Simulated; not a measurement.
# OsCl4 (P1): convergence with ecutrho ratio

Aim: find how far ecutrho ratio must go before the results for OsCl4 settle, at PBEsol. This setting moves, with any that are tied to it; all else stays.

Everything below comes from runs of the program. Logs are shortened: lines on timing, memory, paths and dates and some standing lists are left out, and cuts for length are marked.

**1. The cell of the first run**

The typed cell holds 5 atoms: a = 5.749 Å, b = 5.749 Å, c = 3.560 Å, α = 90.00°, β = 90.00°, γ = 92.80°.

The cell isn't the ideal one: atoms moved at random, drawn with an rms of 0.05 Å.

**2. With ecutrho ratio 4**

input.yaml reads:

```yaml
crystal:
  lattice:
    - [3.9645, -4.163, 0.0]
    - [3.9645, 4.163, 0.0]
    - [0.0, 0.0, 3.56]
  atoms:
    - { symbol: Os, position: [-0.002715, 0.009043, 0.00926] }
    - { symbol: Cl, position: [0.710627, 0.717958, -0.001211] }
    - { symbol: Cl, position: [0.277682, 0.282751, 0.01233] }
    - { symbol: Cl, position: [0.184385, 0.80579, 0.497366] }
    - { symbol: Cl, position: [0.80444, 0.197116, 0.497153] }
hamiltonian:
  xc: pbesol
  pseudopotentials: { kind: paw }
kpoints:
  mp_grid: { grid: [4, 4, 6] }
scf:
  occupations: { method: methfessel_paxton, width: 0.05 }
output:
  forces: true
  stress: true
  eigenvalues: true
basis:
  ecutrho_ratio: 4
```

Potentials or basis: built-in PAW.

Launch:

```console
> dft run input.yaml --threads 2 --pin off --max-ram 5632MiB --backend cpu --events-out ev --progress --plain --runs-dir out
```

Log:

```text
Warning: RAYON_NUM_THREADS=2 ignored (pool sized by the plan → 2); use --threads N
Engine: dft, aarch64-unknown-linux-gnu
Pseudopotentials: kind: paw
Pseudopotential: Os, paw, valence charge 16, recommended cutoff 420 eV (normal), Os.paw
Pseudopotential: Cl, paw, valence charge 7, recommended cutoff 420 eV (normal), Cl.paw
Functional definition: PBEsol
  exchange = pbesol_x
  correlation = pbesol_c
Crystal: 5 atoms, lattice volume = 117.510 Å³
Basis set: ecut = 420 eV, 2303 PW (Γ), exchange–correlation on 80×80×48 points (8 copies of the dense FFT grid, shifted against one another)
Bands: 27, of which v1, the nominal top of the filled ones, is band 22 counted from 1 (21 counted from 0)
Symmetry: 1 space group operations
Space group: P1 (ITA 1), of the structure as read, at distance tolerance 4.9e-5 Å
k-points: 52 of 96 (time reversal used)
Non-local potential: Os, projectors of the file, l = 0: 3, l = 1: 2, l = 2: 2, l = 3: 1
Non-local potential: Cl, projectors of the file, l = 0: 2, l = 1: 2, l = 2: 2
PAW form: soft (Blöchl's): semilocal exchange-correlation on the pseudo side does not see the compensation charge
PAW frozen core: Os, regenerated for the run's functional, and the local potential with it (the file was generated under x = pbe(κ = 0.804, μ = 0.2195149727645171), c = pbe(β = 0.06672455060314922))
PAW frozen core: Cl, regenerated for the run's functional, and the local potential with it (the file was generated under x = pbe(κ = 0.804, μ = 0.2195149727645171), c = pbe(β = 0.06672455060314922))
PAW one-centre angular grid: Os, 590 points (default); XC on 64 Gauss nodes
PAW one-centre angular grid: Cl, 110 points (default); XC on 64 Gauss nodes
Initial density: superposition of atomic densities (neutral atoms: chi_scale 0, normalization atom), corrected by the library's trained network
Initial wavefunctions: pseudopotential atomic-orbital guess
[... 21 lines left out ...]
Harris-Foulkes:  -15495.893991 eV  (|F-HF|=3.08e-8)
Internal energy: -15495.893284 eV  (E = F + TS)
E sigma→0 (E₀):  -15495.893815 eV
Entropy (-TS):   -0.000707 eV (-0.141 meV/atom)
Fermi energy:    5.151464 eV
Step filling:    the computed levels leave a gap of 0.0021 eV = 0.0 smearing widths at the electron count; against every level under it full and every level over it empty, smearing changes F+E_penalty+E_count by -0.037 meV and its σ→0 estimate by +0.140 meV
--- Per-component energies (eV) ---
  E_band       = -438.981513
  E_kinetic    = 1201.601738
  E_local      = -3533.227734  (includes V_loc(G=0)·N_el)
  E_nonlocal   = 117.032003
  E_hartree    = 1369.406796
  E_xc         = -684.140986
  E_vxc        = -762.647161  (∫ρ·V_xc dr)
  E_paw        = -11446.471514  (= ΣΔE_a)
  E_vpaw       = -200.562498  (= ΣTr[D̂ρ^β])
  E_aug_tail   = 0.000312  (compensation charges beyond the density's cutoff)
  E_ewald      = -2520.655560
  E_core_change = 0.561661  (= ΣΔE_core)
  E_smearing   = -0.000707  (= −TS)
  E_closure    = -0.000000  (closes the sum)
  Σ components = -15495.893991   (vs F -15495.893991, Δ=0.00e0)
--- Forces (eV/Å), atoms counted from 1 ---
  atom   1  Os    -1.41928772    -0.12567430    -0.45603213
  atom   2  Cl     0.40390769     0.04569508     0.01985659
  atom   3  Cl     0.77147794    -0.04803149    -0.08696357
  atom   4  Cl     0.18884268     0.81047592     0.23687886
  atom   5  Cl     0.05500550    -0.68246226     0.28626367
  max |Σ_I F_I| component: 5.39e-5 eV/Å
--- Stress (GPa, compression-positive) ---
        0.965912      -0.333373      -0.309368
       -0.333373      -3.520448       0.097726
       -0.309368       0.097726      -3.633790
  P = ⅓ Tr σ = -2.0628 GPa (-20.628 kbar)
--- Band table (eV; the first three rows and the last of 52) ---
  k-point 0: bands = ["-81.2806", "-40.9299", "-40.6078", "-40.5352", "-11.3007", "-10.2510", "-9.9026", "-9.4080", "-1.4143", "-0.5713", "-0.3355", "-0.2633", "1.0904", "1.4763", "1.5104", "1.9307", "3.3456", "3.3708", "3.5760", "3.7706", "3.8333", "5.0821", "5.4008", "7.3873", "8.1800", "10.1703", "11.3929"]
  k-point 1: bands = ["-81.2804", "-40.9294", "-40.6162", "-40.5340", "-11.1308", "-10.2906", "-9.8878", "-9.3650", "-1.1739", "-0.5371", "-0.2551", "-0.0575", "0.5850", "0.7420", "1.5860", "1.9371", "3.0377", "3.2257", "3.4368", "3.5823", "4.3911", "5.0607", "5.3132", "6.9746", "8.0209", "10.8335", "11.9822"]
  k-point 2: bands = ["-81.2802", "-40.9284", "-40.6330", "-40.5315", "-10.7277", "-10.3634", "-9.9081", "-9.2775", "-0.9089", "-0.6460", "-0.2027", "0.1048", "0.2862", "0.5397", "1.3780", "2.0786", "2.2516", "2.6388", "3.0410", "3.2124", "4.6817", "5.0904", "5.3705", "7.1118", "7.6167", "11.6650", "12.8437"]
  k-point 51: bands = ["-81.2800", "-40.9278", "-40.6414", "-40.5303", "-10.5071", "-10.3101", "-9.9603", "-9.2689", "-1.5643", "-0.5850", "-0.3460", "-0.0501", "0.1067", "0.6163", "1.6015", "2.4373", "2.5317", "2.6661", "3.2097", "3.4881", "4.4769", "4.8362", "5.0527", "7.4865", "8.2201", "10.8097", "11.7023"]
```

Wall time 11 s (2 threads of Arm Neoverse V1, shared host); peak memory 0.39 GiB.

What came out:

```yaml
Free_energy: -15495.8940 eV
Pressure: -2.1 GPa
Largest_force: 1.496 eV/Å
Band_gap_on_the_k_mesh: none (metal or under the smearing width)
```

**3. With ecutrho ratio 5**

Edit input.yaml of step 2 so:

```diff
@@ -23,2 +23,2 @@
 basis:
-  ecutrho_ratio: 4
+  ecutrho_ratio: 5
```

Potentials or basis: built-in PAW.

Launch:

```console
> dft run input.yaml --threads 2 --pin off --max-ram 5632MiB --backend cpu --events-out ev --progress --plain --runs-dir out
```

Wall time 12 s (2 threads of Arm Neoverse V1, shared host); peak memory 0.41 GiB.

What came out:

* Free energy: -15495.8940 eV
* Pressure: -2.1 GPa
* Largest force: 1.496 eV/Å
* Band gap on the k mesh: none (metal or under the smearing width)

**4. With ecutrho ratio 6**

Edit input.yaml of step 3 so:

```diff
@@ -23,2 +23,2 @@
 basis:
-  ecutrho_ratio: 5
+  ecutrho_ratio: 6
```

Launch:

```console
> dft run input.yaml --threads 2 --pin off --max-ram 5632MiB --backend cpu --events-out ev --progress --plain --runs-dir out
```

Wall time 12 s (2 threads of Arm Neoverse V1, shared host); peak memory 0.42 GiB.

What came out:

* Free energy: -15495.8940 eV
* Pressure: -2.1 GPa
* Largest force: 1.496 eV/Å
* Band gap on the k mesh: none (metal or under the smearing width)

**5. With ecutrho ratio 8**

Edit input.yaml of step 4 so:

```diff
@@ -23,2 +23,2 @@
 basis:
-  ecutrho_ratio: 6
+  ecutrho_ratio: 8
```

Launch:

```console
> dft run input.yaml --threads 2 --pin off --max-ram 5632MiB --backend cpu --events-out ev --progress --plain --runs-dir out
```

Run time: 12 s. Hardware: 2 threads of Arm Neoverse V1, shared host; peak memory 0.47 GiB.

The run converged. Its results:

```
Free energy            : -15495.8940 eV
Pressure               : -2.1 GPa
Largest force          : 1.496 eV/Å
Band gap on the k mesh : none (metal or under the smearing width)
```

**6. With ecutrho ratio 10**

Edit input.yaml of step 5 so:

```diff
@@ -23,2 +23,2 @@
 basis:
-  ecutrho_ratio: 8
+  ecutrho_ratio: 10
```

Potentials or basis: built-in PAW.

Launch:

```console
> dft run input.yaml --threads 2 --pin off --max-ram 5632MiB --backend cpu --events-out ev --progress --plain --runs-dir out
```

Wall time 12 s (2 threads of Arm Neoverse V1, shared host); peak memory 0.5 GiB.

The run converged. Its results:

| Property | Result |
| --- | --- |
| Free energy | -15495.8940 eV |
| Pressure | -2.1 GPa |
| Largest force | 1.496 eV/Å |
| Band gap on the k mesh | none (metal or under the smearing width) |

**7. With ecutrho ratio 12**

Edit input.yaml of step 6 so:

```diff
@@ -23,2 +23,2 @@
 basis:
-  ecutrho_ratio: 10
+  ecutrho_ratio: 12
```

Launch:

```console
> dft run input.yaml --threads 2 --pin off --max-ram 5632MiB --backend cpu --events-out ev --progress --plain --runs-dir out
```

Run time: 13 s. Hardware: 2 threads of Arm Neoverse V1, shared host; peak memory 0.55 GiB.

It converged, with:

- Free energy: -15495.8940 eV
- Pressure: -2.1 GPa
- Largest force: 1.496 eV/Å
- Band gap on the k mesh: none (metal or under the smearing width)

**8. The series at a glance**

```tsv
ecutrho ratio	energy less the tightest run, at zero smearing (meV/atom)	SCF cycles	CPU time (s)	peak memory (GiB)
4	0.00	14	22	0.39
5	0.00	14	23	0.41
6	0.00	14	23	0.42
8	0.00	14	24	0.47
10	0.00	14	24	0.5
12	0.00	14	25	0.55
```

Against the tightest run, the energy stays within 1 meV/atom from 4 on. The tightest run that finished is the yardstick and may itself not be fully converged.

Caveats: the PAW data sets come from PBE, with cores solved anew for the run's functional, which leaves a small shift of forces and pressure.
